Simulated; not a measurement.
## Debugging a calculation of TaO2

Someone meant to compute TaO2 with r2SCAN, plane waves and PAW and wrote this input.

```yaml
crystal:
  lattice:
    - [5.007146, 0.0, 0.0]
    - [0.0, 5.007146, 0.0]
    - [0.0, 0.0, 2.876101]
  atoms:
    - { symbol: Ta, position: [0.0, 0.0, 0.5] }
    - { symbol: Ta, position: [0.5, 0.5, 0.0] }
    - { symbol: O, position: [0.714724, 0.285276, 0.5] }
    - { symbol: O, position: [0.285276, 0.714724, 0.5] }
    - { symbol: O, position: [0.214724, 0.214724, 0.0] }
    - { symbol: O, position: [0.785276, 0.785276, 0.0] }
basis:
  ecutwfc: 500
kpoints:
  mp_grid: { grid: [8, 8, 12] }
hamiltonian:
  xc: r2scan
scf:
  occupations: { method: gaussian, width: 0.1 }
  max_iter: 2
output:
  forces: true
  stress: true
  eigenvalues: true
```

Command:

```bash
dft run input.yaml --threads 1 --pin off --max-ram 2560MiB --backend cpu --events-out ev --progress --plain --runs-dir out
```

Output, shortened (HF is the Harris–Foulkes energy, dr2 the density residual in eV):

```text
Pseudopotential: Ta, paw, valence charge 13, recommended cutoff 500 eV (meta_gga)
Pseudopotential: O, paw, valence charge 6, recommended cutoff 500 eV (meta_gga)
Crystal: 6 atoms, lattice volume = 72.108 Å³
Basis set: ecut = 500 eV, 1815 PW (Γ), exchange–correlation on 160×160×96 points (64 copies of the dense FFT grid, shifted against one another)
Bands: 31, of which v1, the nominal top of the filled ones, is band 25 counted from 1 (24 counted from 0)
Symmetry: 16 space group operations
Space group: P42/mnm (ITA 136), of the structure as read, at distance tolerance 4.2e-5 Å
k-points: 105 of 768
PAW frozen core: Ta, regenerated for the run's functional (the file was generated under x = pbe(κ = 0.804, μ = 0.2195), c = pbe(β = 0.0667))
PAW frozen core: O, regenerated for the run's functional (the file was generated under x = pbe(κ = 0.804, μ = 0.2195), c = pbe(β = 0.0667))
Initial density: superposition of atomic densities, corrected by the library's trained network
SCF iter   1: HF=-22169.292000 eV  Δρ=1.32e-2  dr2=1.23e-1  dr2_τ=3.48e-1
SCF iter   2: HF=-22169.400500 eV  Δρ=1.01e-2  dr2=4.66e-2  dr2_τ=1.15e-2
Error: did not converge after 2 iterations: dr2 = 4.66e-2 (threshold 1.00e-7), under the density mixer `msr1`, which `scf.mixing.algorithm: auto` chose by the deck's other keys (type `scf.mixing.algorithm: msr1` to keep it); raise `scf.max_iter`, which need not help a stalled SCF …
```

Problem. Name the fault and the cure.

Solution. The fault is too few SCF iterations allowed. The limit came before the density residual met its threshold. The cure is a higher or no limit.

The change to the input:

```diff
 scf:
-  max_iter: 2
```

The mended run converges, with a pressure of -6.82 GPa, no gap.

The mended run took 43 s on 1 thread of Oxide Virtual Turin-like Processor (Zen 5), with other jobs on the host, peak memory 0.68 GiB.